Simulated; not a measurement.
Two structures of P3N5 were relaxed with r2SCAN, without spin polarisation or spin-orbit coupling; one or both may be hypothetical.

- C2/c: the symmetry is C2/c (No. 15, monoclinic); conventional cell a = 8.132 Å, b = 5.863 Å, c = 9.183 Å, β = 115.7°, 12.32 Å³ an atom. P has 4 N at 1.56–1.67 Å; P has 4 N at 1.55–1.71 Å and 1 P at 2.56 Å; N has 3 P at 1.67–1.71 Å; N has 2 P at 1.56 Å; N has 2 P at 1.55 Å.
- Imm2: it is orthorhombic, Imm2 (No. 44); conventional cell a = 2.616 Å, b = 12.933 Å, c = 4.432 Å, 9.37 Å³ an atom. Around P lie 5 N at 1.71–1.74 Å; around P lie 4 N at 1.57–1.67 Å; around N lie 3 P at 1.67–1.74 Å; around N lie 2 P at 1.57 Å; around N lie 3 P at 1.71–1.74 Å.

The second lies 88 meV an atom above the first.

Problem. Which of the two does pressure favour?

Solution. The denser one, Imm2: its volume is smaller by 12.32 − 9.37 = 2.95 Å³ an atom (23.9 %), so its enthalpy H = E + PV rises more slowly.

Problem. Estimate the pressure at which their enthalpies meet, taking both as rigid.

Solution. P ≈ ΔE/ΔV = 88 meV/2.95 Å³ = 29.8 meV/Å³, and 1 meV/Å³ is 0.16022 GPa: P ≈ 4.8 GPa. It is an estimate: the open phase usually compresses more, which shrinks ΔV and raises the pressure, and barriers, vibrations and other phases are left out.

Problem. What does the energy difference amount to in temperature?

Solution. ΔE/k_B = 88/0.08617 = 1021 K, or 3.4 times k_B T at 300 K (a scale, not a transition temperature); as a molar quantity, 8.5 kJ per mole of atoms.

Cost: 8 timed runs behind this (inputs of 8 to 16 atoms) took 23 s to 2.4 min of wall time each (median 40 s), on 2 threads of AMD EPYC 7R13 (Zen 3), plus one NVIDIA H100 GPU for 4 of the runs. The hosts were shared, so the times are rough. The program was a development build.
